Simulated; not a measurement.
**AlRh under strains and displacements**

These are results of DFT PBEsol, scalar-relativistic, plane waves, PAW, not measurements.

Plane waves to 420 eV, a k mesh through Γ of 12×12×12 on the computed 2-atom cell and Gaussian smearing (0.10 eV); no spin polarisation.

Reference cell:

```
Al Rh
1.0
     2.97732    0.00000    0.00000
     0.00000    2.97732    0.00000
     0.00000    0.00000    2.97732
Al Rh
1 1
Direct
  0.00000 0.00000 0.00000
  0.50000 0.50000 0.50000
```

Each variant moves atoms of this cell by the vectors given, if any (Å), and then applies a symmetric strain (tensor components, Cartesian axes). The reference cell isn't relaxed at this level. Energies are per atom at zero smearing, counted from the lowest variant. Pressure is positive in compression.

1. no strain; moves: Rh2 (-0.114, -0.180, 0.071)
2. strain (xx yy zz yz xz xy, %) 1.15 1.15 1.15 -6.00 -6.00 6.00; moves: Al1 (0.035, 0.035, -0.035); Rh2 (-0.035, -0.035, 0.035)
3. strain (xx yy zz yz xz xy, %) -2.48 -2.48 -2.61 -0.39 0.39 1.00; moves: Al1 (-0.021, -0.021, 0.000); Rh2 (0.021, 0.021, 0.000)

```csv
result,ΔE (meV/atom),P (GPa),largest force (eV/Å)
A,27.8,2.71,1.59
B,97.3,-0.14,0.28
C,0.0,18.23,0.47
```

(1) Which variant gave which result?

## Answers

(1) A is 1, B is 2, C is 3. The pressure falls as the cell grows: from the smallest volume to the largest the variants are 3, 1, 2.

Timing: 3 timed runs behind this (PBEsol single point; inputs of 2 atoms) took 7 to 27 s of wall time each, on one thread (processor not recorded). The program was a development build.
